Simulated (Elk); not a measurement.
# Pb in Elk: density of states with PBEsol

Aim: the density of states of Pb with PBEsol.

Everything below comes from runs of Elk 11.2.3 (patched build). Logs are shortened: lines on timing, memory, paths and dates and some standing lists are left out, and cuts for length are marked.

## 1. The cell of the first run

The cell holds a slab with vacuum, 4 atoms: a = 3.480 Å, b = 3.480 Å, c = 23.385 Å, α = 90.00°, β = 90.00°, γ = 120.00°.

## 2. Density of states, PBEsol (the (0 0 1) slab of Pb, cut from the database cell, not relaxed)

The input, elk.in:

```
tasks
  0
  10

xctype
  22

rgkmax
  8.0

gmaxvr
  14.0

lmaxapw
  9

lmaxo
  8

nrmtscf
  1.5

nempty
  8

epspot
  1e-06

epsengy
  1e-05

maxscl
  120

stype
  3

swidth
  0.001837466

tforce
  .true.

wplot
  200 100 1
  -0.6 0.5

sppath
  './'

avec
  6.57624821867 0.00000000000 0.00000000000
  -3.28812410941 5.69519801900 0.00000000000
  0.00000000000 0.00000000000 44.19124542437

atoms
  1
  'Pb.in'
  4
  0.6666666667 0.3333333334 0.3207184092   0.000 0.000 0.000
  0.3333333333 0.6666666666 0.4402394697   0.000 0.000 0.000
  0.6666666667 0.3333333334 0.5597605303   0.000 0.000 0.000
  0.3333333333 0.6666666666 0.6792815908   0.000 0.000 0.000

ngridk
  6 6 1
```

The input, Pb.in:

```
 'Pb'                                       : spsymb
 'lead'                                     : spname
  -82.0000                                  : spzn
   377702.4943                              : spmass
  0.220863E-06    2.8000    53.2955    700    : rminsp, rmt, rmaxsp, nrmt
  24                                        : nstsp
   1   0   1   2.00000  T                   : nsp, lsp, ksp, occsp, spcore
   2   0   1   2.00000  T
   2   1   1   2.00000  T
   2   1   2   4.00000  T
   3   0   1   2.00000  T
   3   1   1   2.00000  T
   3   1   2   4.00000  T
   3   2   2   4.00000  T
   3   2   3   6.00000  T
   4   0   1   2.00000  T
   4   1   1   2.00000  T
   4   1   2   4.00000  T
   4   2   2   4.00000  T
   4   2   3   6.00000  T
   4   3   3   6.00000  T
   4   3   4   8.00000  T
   5   0   1   2.00000  T
   5   1   1   2.00000  T
   5   1   2   4.00000  T
   5   2   2   4.00000  F
   5   2   3   6.00000  F
   6   0   1   2.00000  F
   6   1   1   1.00000  F
   6   1   2   1.00000  F
   1                                        : apword
    0.1500   0  F                           : apwe0, apwdm, apwve
   0                                        : nlx
   5                                        : nlorb
   0   2                                    : lorbl, lorbord
    0.1500   0  F                           : lorbe0, lorbdm, lorbve
    0.1500   1  F
   1   2                                    : lorbl, lorbord
    0.1500   0  F                           : lorbe0, lorbdm, lorbve
    0.1500   1  F
   2   2                                    : lorbl, lorbord
    0.1500   0  F                           : lorbe0, lorbdm, lorbve
    0.1500   1  F
   2   2                                    : lorbl, lorbord
    0.1500   0  F                           : lorbe0, lorbdm, lorbve
   -0.7322   0  T
   0   2                                    : lorbl, lorbord
    0.1500   0  F                           : lorbe0, lorbdm, lorbve
   -0.4439   0  T
```

Potentials or basis: APW+lo.

Launch:

```
OMP_NUM_THREADS=8 elk
```

INFO.OUT:

```text
┌─────────────────────────┐
│ Elk code version 11.2.3 │
└─────────────────────────┘

All units are atomic (Hartree, Bohr, etc.)

┌─────────────────────────────────────────────────┐
│ Ground-state run starting from atomic densities │
└─────────────────────────────────────────────────┘

Lattice vectors :
   6.576248219       0.000000000       0.000000000
  -3.288124109       5.695198019       0.000000000
   0.000000000       0.000000000       44.19124542

Reciprocal lattice vectors :
  0.9554361542      0.5516213208      -0.000000000
   0.000000000       1.103242642       0.000000000
   0.000000000      -0.000000000      0.1421816753

Unit cell volume      :    1655.096298
Brillouin zone volume :   0.1498705627

Muffin-tin inner radius fraction :   0.1000000000E-01

Nuclei treated as point charges

Species : 1 (Pb)
 parameters loaded from : Pb.in
 name : lead
 nuclear charge    :   -82.00000000
 electronic charge :    82.00000000
 atomic mass :    377702.4943
 muffin-tin radius :    2.800000000
 number of radial points in muffin-tin :   1049
 inner part over the whole radius :   0.9991470427E-02
 number on inner part of muffin-tin    :    761
 approximate nuclear radius :   0.1047603524E-03
 number of mesh points to nuclear radius :    412
 atomic positions (lattice), magnetic fields (Cartesian) :
  1 :   0.16666667  0.33333333  0.32071841    0.00000000  0.00000000  0.00000000
  2 :  -0.16666667 -0.33333333  0.44023947    0.00000000  0.00000000  0.00000000
  3 :   0.16666667  0.33333333 -0.44023947    0.00000000  0.00000000  0.00000000
  4 :  -0.16666667 -0.33333333 -0.32071841    0.00000000  0.00000000  0.00000000

Total number of atoms per unit cell :    4
Total muffin-tin volume :    367.8092903
 ratio of muffin-tin to unit cell volume :   0.2222283324

Spin treatment :
 spin-unpolarised

Number of Bravais lattice symmetries :   24
Number of crystal symmetries         :   12
Crystal has inversion symmetry
Real symmetric eigensolver will be used

k-point grid :      6     6     1
k-point offset :    0.000000000       0.000000000       0.000000000
k-point set is reduced with full crystal symmetry group
Total number of k-points :        7

Muffin-tin radius times maximum |G+k| :    8.000000000
 using average radius
Maximum |G+k| for APW functions       :    2.857142857
Maximum (1/2)|G+k|²                   :    4.081632653
Maximum |G| for potential and density :    14.00000000
Constant for pseudocharge density :   10
 order of it for each species :   17
 order of it for pair densities of each species (exact exchange by exxq0 0: 19) :   13
Radial integration step length :    1

G-vector grid sizes :     30    30   200
Number of G-vectors :    76895

Maximum angular momentum used for
 APW functions            :    9
 outer part of muffin-tin :    8
 inner part of muffin-tin :    2

Total nuclear charge    :   -328.0000000
Total core charge       :    272.0000000
Total valence charge    :    56.00000000
Total excess charge     :    0.000000000
Total electronic charge :    328.0000000

Effective Wigner radius, rₛ :    1.064029343

Number of empty states         :     32
Total number of valence states :     61
Total number of core states    :    272

Third-order local-orbitals added for an l without core states : T
Total number of local-orbitals :     60

Exchange-correlation functional :     22     0     0
 PBEsol, Phys. Rev. Lett. 100, 136406 (2008)
 gradient requirement :    1
 generalised gradient approximation (GGA)
[... 18 lines left out ...]

Energies :
 Fermi                       :    -0.39445986979154E-01
 sum of occupied eigenvalues :     -51847.742128560
 electron kinetic            :      97438.547279887
 core electron kinetic       :      96923.916429624
 Coulomb                     :     -179593.76853182
 Coulomb potential           :     -147223.12556169
 nuclear-nuclear             :      12484.652672825
 electron-nuclear            :     -236989.19059740
 Madelung                    :     -105982.20575098
 xc potential                :     -2063.1638467593
 exchange                    :     -1515.8301211192
 correlation                 :     -22.613977056202
 electron entropic           :    -0.78455449912501E-03
 total energy                :     -83693.666134663

Density of states at Fermi energy :    64.46916179
 (states/Hartree/unit cell)

Estimated indirect band gap :   0.9669789852E-02
 from k-point 5 to k-point 7
Estimated direct band gap   :   0.1494182265E-01
 at k-point 6

Charges :
 core                        :    272.0000000
 valence                     :    56.00000000
 interstitial                :    6.778977427
 muffin-tins (core leakage)
  species : 1 (Pb)
   atom 1                    :    80.22549608     (  0.1230790628E-02)
   atom 2                    :    80.38501521     (  0.1244739680E-02)
   atom 3                    :    80.38501521     (  0.1244739680E-02)
   atom 4                    :    80.22549608     (  0.1230790628E-02)
 total in muffin-tins        :    321.2210226
 total calculated charge     :    327.9949782
 total charge                :    328.0000000
 error                       :   0.5021781847E-02

┌─────────────────┐
│ Loop number : 2 │
└─────────────────┘

Energies :
 Fermi                       :    -0.37809006032173E-01
 sum of occupied eigenvalues :     -51847.408790891
 electron kinetic            :      97439.121789287
 core electron kinetic       :      96924.298041150
 Coulomb                     :     -179593.88255341
 Coulomb potential           :     -147225.94079609
 nuclear-nuclear             :      12484.652672825
 electron-nuclear            :     -236986.60124617
 Madelung                    :     -105980.91215537
 xc potential                :     -2060.5897840920
 exchange                    :     -1515.8340222483
 correlation                 :     -22.613829913004
 electron entropic           :    -0.77683213600533E-03
 total energy                :     -83693.209393116

Density of states at Fermi energy :    63.62618924
 (states/Hartree/unit cell)

Estimated indirect band gap :   0.9715648415E-02
 from k-point 5 to k-point 7
Estimated direct band gap   :   0.1520176892E-01
 at k-point 6

Charges :
 core                        :    272.0000000
 valence                     :    56.00000000
 interstitial                :    6.779526383
 muffin-tins (core leakage)
  species : 1 (Pb)
   atom 1                    :    80.23237640     (  0.1229946105E-02)
   atom 2                    :    80.37786040     (  0.1244016528E-02)
   atom 3                    :    80.37786040     (  0.1244016528E-02)
   atom 4                    :    80.23237640     (  0.1229946105E-02)
 total in muffin-tins        :    321.2204736
 total calculated charge     :    327.9949815
 total charge                :    328.0000000
 error                       :   0.5018468633E-02

RMS change in Kohn-Sham potential (target) :   0.1183304183     (  0.1000000000E-05)
Absolute change in total energy (target)   :   0.4567415470     (  0.1000000000E-04)

[... 14 loops left out; their totals and residuals stand in TOTENERGY.OUT and RMSDVS.OUT ...]

┌──────────────────┐
│ Loop number : 17 │
└──────────────────┘

Energies :
 Fermi                       :     0.47026943061590E-01
 sum of occupied eigenvalues :     -51826.612526346
 electron kinetic            :      97444.489747959
 core electron kinetic       :      96925.046589112
 Coulomb                     :     -179598.00780816
 Coulomb potential           :     -147244.00860151
 nuclear-nuclear             :      12484.652672825
 electron-nuclear            :     -236976.60792239
 Madelung                    :     -105976.00350740
 xc potential                :     -2027.0936727947
 exchange                    :     -1516.0673458447
 correlation                 :     -22.614833392803
 electron entropic           :    -0.70797316491480E-03
 total energy                :     -83692.200947407

Density of states at Fermi energy :    56.55398402
 (states/Hartree/unit cell)

Estimated indirect band gap :   0.1045740866E-01
 from k-point 5 to k-point 4
Estimated direct band gap   :   0.1656034479E-01
 at k-point 5

Charges :
 core                        :    272.0000000
 valence                     :    56.00000000
 interstitial                :    6.695235987
 muffin-tins (core leakage)
  species : 1 (Pb)
   atom 1                    :    80.29515448     (  0.1181414882E-02)
   atom 2                    :    80.35722752     (  0.1189800384E-02)
   atom 3                    :    80.35722752     (  0.1189800384E-02)
   atom 4                    :    80.29515448     (  0.1181414882E-02)
 total in muffin-tins        :    321.3047640
 total calculated charge     :    327.9951936
 total charge                :    328.0000000
 error                       :   0.4806351891E-02

RMS change in Kohn-Sham potential (target) :   0.3938163703E-07 (  0.1000000000E-05)
Absolute change in total energy (target)   :   0.9903451428E-06 (  0.1000000000E-04)

Convergence targets achieved

┌──────────────────┐
│ Loop number : 18 │
└──────────────────┘

Energies :
 Fermi                       :     0.47026910588658E-01
 sum of occupied eigenvalues :     -51826.612536309
 electron kinetic            :      97444.489738581
 core electron kinetic       :      96925.046581220
 Coulomb                     :     -179598.00780650
 Coulomb potential           :     -147244.00859330
 nuclear-nuclear             :      12484.652672825
 electron-nuclear            :     -236976.60792728
 Madelung                    :     -105976.00350985
 xc potential                :     -2027.0936815888
 exchange                    :     -1516.0673458319
 correlation                 :     -22.614833393483
 electron entropic           :    -0.70797319785022E-03
 total energy                :     -83692.200955118

Density of states at Fermi energy :    56.55398659
 (states/Hartree/unit cell)

Estimated indirect band gap :   0.1045740923E-01
 from k-point 5 to k-point 4
Estimated direct band gap   :   0.1656034560E-01
 at k-point 5

Charges :
 core                        :    272.0000000
 valence                     :    56.00000000
 interstitial                :    6.695235972
 muffin-tins (core leakage)
  species : 1 (Pb)
   atom 1                    :    80.29515447     (  0.1181414882E-02)
   atom 2                    :    80.35722755     (  0.1189800381E-02)
   atom 3                    :    80.35722755     (  0.1189800381E-02)
   atom 4                    :    80.29515447     (  0.1181414882E-02)
 total in muffin-tins        :    321.3047640
 total calculated charge     :    327.9951936
 total charge                :    328.0000000
 error                       :   0.4806351886E-02

┌──────────────────────────────┐
│ Self-consistent loop stopped │
└──────────────────────────────┘

Warning : core states of species 1 leak from the muffin-tin :   0.1189800381E-02

Wrote STATE.OUT

Warning : forces can be off the total's slope at a low rgkmax or by a GGA

Forces :
 species :    1 (Pb)
  atom :    1
   Hellmann-Feynman          :     0.00000000    0.00000000    0.11764606
   IBS                       :    -0.00000000   -0.00000000   -0.11561241
   total force               :    -0.00000000    0.00000000    0.00203365
   total magnitude           :     0.00203365
  atom :    2
   Hellmann-Feynman          :     0.00000000   -0.00000000    0.00217223
   IBS                       :    -0.00000000    0.00000000   -0.01004775
   total force               :     0.00000000    0.00000000   -0.00787552
   total magnitude           :     0.00787552
  atom :    3
   Hellmann-Feynman          :     0.00000000    0.00000000   -0.00217223
   IBS                       :    -0.00000000   -0.00000000    0.01004775
   total force               :    -0.00000000   -0.00000000    0.00787552
   total magnitude           :     0.00787552
  atom :    4
   Hellmann-Feynman          :    -0.00000000   -0.00000000   -0.11764606
   IBS                       :     0.00000000    0.00000000    0.11561241
   total force               :     0.00000000   -0.00000000   -0.00203365
   total magnitude           :     0.00203365
```

Wall time 15 s (8 threads of Arm Neoverse V2, shared host); peak memory 0.6 GiB.

Results:

- Free energy: -2277380.8060 eV
- Largest force: 0.405 eV/Å
- Band gap on the k mesh: none (metal or under the smearing width)
- Density of states at the Fermi level: 2.08 states/eV per cell

Forces on the atoms (eV/Å):
```
Pb   0.000  0.000  0.105
Pb   0.000  0.000 -0.405
Pb   0.000  0.000  0.405
Pb   0.000  0.000 -0.105
```

States per cell in windows of 1 eV (zero at the Fermi level; states under -8 eV left out):
| from (eV) | total | Pb2_p | Pb3_p | Pb1_p | Pb4_p | Pb1_s | Pb4_s |
| --- | --- | --- | --- | --- | --- | --- | --- |
| -8.0 | 2.77 | 0.01 | 0.01 | 0.01 | 0.01 | 0.56 | 0.56 |
| -7.0 | 0.15 | 0.00 | 0.00 | 0.00 | 0.00 | 0.03 | 0.03 |
| -6.0 | 0.00 | 0.00 | 0.00 | 0.00 | 0.00 | 0.00 | 0.00 |
| -5.0 | 0.00 | 0.00 | 0.00 | 0.00 | 0.00 | 0.00 | 0.00 |
| -4.0 | 1.38 | 0.20 | 0.20 | 0.09 | 0.09 | 0.01 | 0.01 |
| -3.0 | 2.56 | 0.30 | 0.30 | 0.25 | 0.25 | 0.03 | 0.03 |
| -2.0 | 2.32 | 0.20 | 0.20 | 0.29 | 0.29 | 0.03 | 0.03 |
| -1.0 | 2.11 | 0.21 | 0.21 | 0.25 | 0.25 | 0.03 | 0.03 |
| 0.0 | 2.59 | 0.26 | 0.26 | 0.29 | 0.29 | 0.03 | 0.03 |
| 1.0 | 2.63 | 0.24 | 0.24 | 0.34 | 0.34 | 0.02 | 0.02 |
| 2.0 | 3.42 | 0.35 | 0.35 | 0.39 | 0.39 | 0.02 | 0.02 |
| 3.0 | 3.46 | 0.42 | 0.42 | 0.32 | 0.32 | 0.02 | 0.02 |
| 4.0 | 3.07 | 0.34 | 0.34 | 0.29 | 0.29 | 0.01 | 0.01 |
| 5.0 | 3.61 | 0.21 | 0.21 | 0.24 | 0.24 | 0.00 | 0.00 |
| 6.0 | 3.71 | 0.15 | 0.15 | 0.15 | 0.15 | 0.01 | 0.01 |
| 7.0 | 4.27 | 0.11 | 0.11 | 0.10 | 0.10 | 0.02 | 0.02 |

Caveat: with lmaxo under 10 this program's forces and energies of distorted or low-symmetry cells aren't converged; forces at this basis size can be off by some per cent; some core charge leaks from the spheres.
